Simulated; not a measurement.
Here is a calculation.

The input input.yaml:

```yaml
crystal:
  lattice:
    - [0.0, 1.9156, 1.9156]
    - [1.9156, 0.0, 1.9156]
    - [1.9156, 1.9156, 0.0]
  atoms:
    - { symbol: Ir, position: [0.0, 0.0, 0.0] }
kpoints:
  mp_grid: { grid: [12, 12, 12] }
  band_path:
    path:
      - [0.0, 0.0, 0.0]
      - [0.5, 0.0, 0.5]
      - [0.5, 0.25, 0.75]
      - [0.375, 0.375, 0.75]
      - [0.0, 0.0, 0.0]
      - [0.5, 0.5, 0.5]
      - [0.625, 0.25, 0.625]
      - [0.5, 0.25, 0.75]
    npoints: 8
scf:
  occupations: { method: fermi_dirac, width: 0.05 }
hamiltonian:
  xc: blyp
  pseudopotentials: { kind: all_electron, lapw: { basis_error: 0.001 } }
output:
  forces: true
  stress: true
  eigenvalues: true
```

Potentials or basis: all-electron LAPW, scalar-relativistic.

Run with:

```console
$ dft run input.yaml --threads 1 --pin off --max-ram 3072MiB --backend cpu --events-out ev --progress --plain --runs-dir out
```

**Question.** Estimate the band gap along the path.

**Answer.** None (metal or under the smearing width).

**Question.** Predict the pressure.

**Answer.** 28.7 GPa.

Levels at the corners of the path, in eV from the Fermi level:
```
point  band 18  band 19  band 20  band 21  band 22  band 23
    Γ    -3.94    -3.94    -3.94    -1.26    -1.26    13.91
    X    -7.36     0.83     1.47     1.47     1.93    10.57
    W    -4.86    -4.86    -1.85     1.47     8.17     9.23
    K    -5.96    -2.84    -0.93     0.59     6.34     7.89
    Γ    -3.94    -3.94    -3.94    -1.26    -1.26    13.91
    L    -4.05    -4.05    -0.47     0.87     0.87     7.32
    U    -5.96    -2.84    -0.93     0.59     6.34     7.89
    W    -4.86    -4.86    -1.85     1.47     8.17     9.23
```

Caveat: the pressure on the cell as given is tens of GPa; spin-orbit coupling is left out, which moves the levels of the heavy elements.

Timing: the BLYP band structure behind this took 9.8 s (wall time) on one thread of Arm Neoverse V2, with a peak memory of 0.29 GiB. The host was shared with other jobs. The program was a development build.
